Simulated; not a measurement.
# LiMoO2 (R-3m): equation of state

How stiff is LiMoO2 in PBE, and what volume does it want? The cell is scaled to several volumes.

Everything below comes from runs of the program. Logs are shortened: lines on timing, memory, paths and dates and some standing lists are left out, and cuts for length are marked.

## (1) The structure

Symmetry: R-3m, No. 166, trigonal system. The conventional cell has a = 2.769 Å, b = 2.769 Å, c = 16.050 Å, α = 90.00°, β = 90.00°, γ = 120.00°. Around Mo (site symmetry -3m) lie 6 O at 2.12 Å. Around O (site symmetry 3m) lie 3 Li at 2.05 Å and 3 Mo at 2.12 Å. Li (site symmetry -3m) has 6 O at 2.05 Å as nearest neighbours.

The cell comes from a database or a generator and needn't be the stable form of this composition.

## (2) Single point, PBE, 8.35 Å³/atom (volume scaled by 0.94)

File input.yaml:

```yaml
crystal:
  lattice:
    - [1.3563692888, 0.7831001741, 5.2406232163]
    - [-1.3563692888, 0.7831001741, 5.2406232163]
    - [0.0, -1.5662003481, 5.2406232163]
  atoms:
    - { symbol: Mo, position: [0.0, 0.0, 0.0] }
    - { symbol: O, position: [0.75360679, 0.75360679, 0.75360679] }
    - { symbol: O, position: [0.24639321, 0.24639321, 0.24639321] }
    - { symbol: Li, position: [0.5, 0.5, 0.5] }
hamiltonian:
  xc: pbe
  pseudopotentials: { kind: paw }
kpoints:
  mp_grid: { grid: [11, 11, 11] }
scf:
  occupations: { method: fermi_dirac, width: 0.05 }
output:
  forces: true
  stress: true
  eigenvalues: true
```

Potentials or basis: built-in PAW.

Started as:

```bash
> dft run input.yaml --threads 2 --pin off --max-ram 5120MiB --backend cpu --events-out ev --progress --plain --runs-dir out
```

Standard output:

```text
Warning: RAYON_NUM_THREADS=2 ignored (pool sized by the plan → 2); use --threads N
basis.fft_grid_basis auto: the FFT boxes are laid along the combinations [[1, 0, -1], [0, 1, -1], [0, 0, 1]] of the cell's own vectors, 2.713, 2.713 and 5.470 Å long. The dense box has 20×20×40 points. Along the cell's own vectors, as sized, it would have 40×40×40, 4.00 times as many. Of the 12 symmetry operations that the crystal satisfies within crystal.symmetry.tolerance (time reversal apart; of a slab, those that keep its plane) the dense box along the cell's own vectors carries 12, and the one as laid loses 8 of those. basis.fft_grid_basis: typed keeps the cell's own vectors: state it where this run's energies or levels are differenced outside the engine with another run's, or held beside a run that keeps those vectors.
Engine: dft, x86_64-unknown-linux-gnu
Pseudopotentials: kind: paw
Pseudopotential: Mo, paw, valence charge 14, recommended cutoff 420 eV (normal), Mo.paw
Pseudopotential: O, paw, valence charge 6, recommended cutoff 420 eV (normal), O.paw
Pseudopotential: Li, paw, valence charge 3, recommended cutoff 420 eV (normal), Li.paw
Functional definition: PBE
  parameter kappa = 0.804
  parameter beta = 0.06672455060314922
  exchange = pbe_x(kappa = kappa, mu = beta*pi^2/3)
  correlation = pbe_c(beta = beta)
Crystal: 4 atoms, lattice volume = 33.399 Å³
Basis set: ecut = 420 eV, 659 PW (Γ), FFT grids on a1−a3, a2−a3, a3, exchange–correlation on 40×40×80 points (8 copies of the dense FFT grid, shifted against one another)
Bands: 19, of which v1, the nominal top of the filled ones, is band 15 counted from 1 (14 counted from 0)
Symmetry: 12 space group operations
Space group: R-3m (ITA 166), of the structure as read, at distance tolerance 3.2e-5 Å
k-points: 146 of 1331
Non-local potential: Mo, projectors of the file, l = 0: 3, l = 1: 2, l = 2: 2, l = 3: 1
Non-local potential: O, projectors of the file, l = 0: 2, l = 1: 2, l = 2: 1
Non-local potential: Li, projectors of the file, l = 0: 3, l = 1: 2, l = 2: 1
PAW form: soft (Blöchl's): semilocal exchange-correlation on the pseudo side does not see the compensation charge
PAW one-centre angular grid: Mo, 590 points (default); XC on 64 Gauss nodes
PAW one-centre angular grid: O, 110 points (default); XC on 64 Gauss nodes
PAW one-centre angular grid: Li, 110 points (default); XC on 64 Gauss nodes
Initial density: superposition of atomic densities (neutral atoms: chi_scale 0, normalization atom), corrected by the library's trained network
Initial wavefunctions: pseudopotential atomic-orbital guess
Functional: x = pbe(κ = 0.804, μ = 0.2195149727645171), c = pbe(β = 0.06672455060314922)
SCF iter   1: F=—  HF=-6297.854593 eV  |F-HF|=—  |Δ(HF+E_count)|=         —  Δρ=1.55e-2  dr2=1.34e-1  ethr=1.77e-3  ⟨swp⟩=5.8  Hψ=13639  notcnv=0
preconditioner: auto → none  [insulator: Δε(μ)=0.173 eV  Ē_g=12.234 eV  σ=0.050 eV  W_gap=0.64  n_scr=4 (ndim 8)  ℏωp=28.0 eV  f_vac=0.000  D(μ)=0.60/eV (n_scr^D=2)  ε∞_Penn≈6.2]
SCF iter   2: F=—  HF=-6297.826493 eV  |F-HF|=—  |Δ(HF+E_count)|=   2.81e-2  Δρ=6.25e-3  dr2=1.43e-2  ethr=4.63e-4  ⟨swp⟩=2.0  Hψ=4512  notcnv=0  defer=39
SCF iter   3: F=—  HF=-6297.824146 eV  |F-HF|=—  |Δ(HF+E_count)|=   2.35e-3  Δρ=1.45e-3  dr2=4.67e-4  ethr=4.94e-5  ⟨swp⟩=2.7  Hψ=4334  notcnv=0  defer=39
SCF iter   4: F=—  HF=-6297.824091 eV  |F-HF|=—  |Δ(HF+E_count)|=   5.51e-5  Δρ=4.88e-4  dr2=2.74e-5  ethr=1.61e-6  ⟨swp⟩=2.0  Hψ=3847  notcnv=0  defer=39
SCF iter   5: F=—  HF=-6297.824079 eV  |F-HF|=—  |Δ(HF+E_count)|=   1.20e-5  Δρ=4.67e-5  dr2=2.91e-7  ethr=9.44e-8  ⟨swp⟩=2.7  Hψ=4417  notcnv=0  defer=39
SCF iter   6: F=-6297.824079 eV  HF=-6297.824079 eV  |F-HF|=1.25e-8  |Δ(HF+E_count)|=   1.97e-7  Δρ=9.29e-6  dr2=8.61e-9  ethr=3.45e-10  ⟨swp⟩=6.2  Hψ=12251  notcnv=0
SCF 1 converged in 6 iterations: F = -6297.824079 eV  dr2 = 8.61e-9
SCF converged after 6 iterations
Free energy (F): -6297.824079 eV
Harris-Foulkes:  -6297.824079 eV  (|F-HF|=1.25e-8)
Internal energy: -6297.818164 eV  (E = F + TS)
E sigma→0 (E₀):  -6297.821122 eV
Entropy (-TS):   -0.005915 eV (-1.479 meV/atom)
Fermi energy:    15.473615 eV
--- Per-component energies (eV) ---
  E_band       = -136.814061
  E_kinetic    = 824.716319
  E_local      = -1755.023596  (includes V_loc(G=0)·N_el)
  E_nonlocal   = 206.288231
  E_hartree    = 626.031705
  E_xc         = -345.382310
  E_vxc        = -436.134813  (∫ρ·V_xc dr)
  E_paw        = -3539.126965  (= ΣΔE_a)
  E_vpaw       = -228.727846  (= ΣTr[D̂ρ^β])
  E_aug_tail   = 0.005027  (compensation charges beyond the density's cutoff)
  E_ewald      = -2315.326574
  E_smearing   = -0.005915  (= −TS)
  E_closure    = -0.000000  (closes the sum)
  Σ components = -6297.824079   (vs F -6297.824079, Δ=0.00e0)
--- Forces (eV/Å), atoms counted from 1 ---
  atom   1  Mo    -0.00000000     0.00000000     0.00000000
  atom   2  O      0.00000000     0.00000000     0.87377401
  atom   3  O      0.00000000    -0.00000000    -0.87377401
  atom   4  Li    -0.00000000     0.00000000     0.00000000
  max |Σ_I F_I| component: 9.25e-18 eV/Å
--- Stress (GPa, compression-positive) ---
       21.979317      -0.000000       0.000000
        0.000000      21.979317       0.000000
        0.000000       0.000000      22.074699
  P = ⅓ Tr σ = 22.0111 GPa (220.111 kbar)
--- Band table (eV; the first three rows and the last of 146) ---
  k-point 0: bands = ["-46.6829", "-29.7833", "-20.9726", "-20.0022", "-20.0022", "-5.3363", "-4.0219", "6.9353", "10.0278", "10.0278", "11.2268", "12.4145", "12.4145", "13.5400", "14.9230", "14.9230", "18.5061", "18.5061", "20.3488"]
  k-point 1: bands = ["-46.6626", "-29.7788", "-20.9419", "-20.1422", "-20.0314", "-5.2118", "-4.0411", "7.1586", "9.5479", "10.1059", "11.4727", "11.8091", "12.2033", "13.6588", "14.8167", "15.1739", "18.3759", "18.5776", "20.7616"]
  k-point 2: bands = ["-46.6078", "-29.7667", "-20.8591", "-20.5064", "-20.1089", "-4.8901", "-4.0827", "7.6412", "8.9937", "10.2073", "10.4379", "11.4568", "11.8594", "13.6049", "14.9471", "15.7821", "18.4274", "18.7648", "21.7368"]
  k-point 145: bands = ["-46.6626", "-29.7794", "-20.9408", "-20.1423", "-20.0314", "-5.0267", "-4.2708", "7.9889", "8.9643", "10.1583", "10.6158", "11.6783", "12.1128", "14.3085", "14.8894", "15.1903", "18.3424", "18.5905", "21.2076"]
```

It took 2.6 s on 2 threads of Intel Xeon at 2.70GHz, shared host; peak memory 0.4 GiB.

What came out:

```
Free energy            : -6297.8241 eV
Pressure               : 22.0 GPa
Largest force          : 0.874 eV/Å
Band gap on the k mesh : none (metal or under the smearing width)
```

Caveat: the pressure holds a Pulay correction of +0.7 GPa for the finite cutoff; an odd number of electrons without spin polarisation forces a metal; a magnetic or distorted state may lie lower.

## (3) Single point, PBE, 8.53 Å³/atom (volume scaled by 0.96)

input.yaml: that of step 2 with these lines changed.

```diff
@@ -2,5 +2,5 @@
   lattice:
-    - [1.3563692888, 0.7831001741, 5.2406232163]
-    - [-1.3563692888, 0.7831001741, 5.2406232163]
-    - [0.0, -1.5662003481, 5.2406232163]
+    - [1.3659215, 0.7886151457, 5.2775302296]
+    - [-1.3659215, 0.7886151457, 5.2775302296]
+    - [0.0, -1.5772302914, 5.2775302296]
   atoms:
```

Potentials or basis: built-in PAW.

Started as:

```bash
> dft run input.yaml --threads 2 --pin off --max-ram 5120MiB --backend cpu --events-out ev --progress --plain --runs-dir out
```

Wall time 3.7 s (2 threads of Intel Xeon at 2.70GHz, shared host); peak memory 0.4 GiB.

It converged, with:

```yaml
Free_energy: -6297.9070 eV
Pressure: 15.5 GPa
Largest_force: 0.557 eV/Å
Band_gap_on_the_k_mesh: none (metal or under the smearing width)
```

Caveat: the pressure holds a Pulay correction of +0.7 GPa for the finite cutoff; an odd number of electrons without spin polarisation forces a metal; a magnetic or distorted state may lie lower.

## (4) Single point, PBE, 8.70 Å³/atom (volume scaled by 0.98)

input.yaml: that of step 3 with these lines changed.

```diff
@@ -2,5 +2,5 @@
   lattice:
-    - [1.3659215, 0.7886151457, 5.2775302296]
-    - [-1.3659215, 0.7886151457, 5.2775302296]
-    - [0.0, -1.5772302914, 5.2775302296]
+    - [1.3753419459, 0.7940540427, 5.31392814]
+    - [-1.3753419459, 0.7940540427, 5.31392814]
+    - [0.0, -1.5881080855, 5.31392814]
   atoms:
@@ -21 +21,5 @@
   eigenvalues: true
+  write_density: true
+  write_potential: true
+  elf: true
+  volumetric_format: npy
```

Started as:

```bash
> dft run input.yaml --threads 2 --pin off --max-ram 5120MiB --backend cpu --events-out ev --progress --plain --runs-dir out
```

It took 4.4 s on 2 threads of Intel Xeon at 2.70GHz, shared host; peak memory 0.41 GiB.

Results (log left out):

```yaml
Free_energy: -6297.9627 eV
Pressure: 9.7 GPa
Largest_force: 0.265 eV/Å
Band_gap_on_the_k_mesh: none (metal or under the smearing width)
```

Caveat: the pressure holds a Pulay correction of +0.7 GPa for the finite cutoff; an odd number of electrons without spin polarisation forces a metal; a magnetic or distorted state may lie lower.

## (5) Single point, PBE, 8.88 Å³/atom

input.yaml: that of step 4 with these lines changed.

```diff
@@ -2,5 +2,5 @@
   lattice:
-    - [1.3753419459, 0.7940540427, 5.31392814]
-    - [-1.3753419459, 0.7940540427, 5.31392814]
-    - [0.0, -1.5881080855, 5.31392814]
+    - [1.3846350788, 0.7994194355, 5.349834149]
+    - [-1.3846350788, 0.7994194355, 5.349834149]
+    - [0.0, -1.598838871, 5.349834149]
   atoms:
@@ -21,5 +21 @@
   eigenvalues: true
-  write_density: true
-  write_potential: true
-  elf: true
-  volumetric_format: npy
```

Started as:

```bash
> dft run input.yaml --threads 2 --pin off --max-ram 5120MiB --backend cpu --events-out ev --progress --plain --runs-dir out
```

It took 4.1 s on 2 threads of Intel Xeon at 2.70GHz, shared host; peak memory 0.4 GiB.

The run converged. Its results:

* Free energy: -6297.9938 eV
* Pressure: 4.4 GPa
* Band gap on the k mesh: none (metal or under the smearing width)

Caveat: the pressure holds a Pulay correction of +0.7 GPa for the finite cutoff; an odd number of electrons without spin polarisation forces a metal; a magnetic or distorted state may lie lower.

(Part 1 of 2 ends here.)
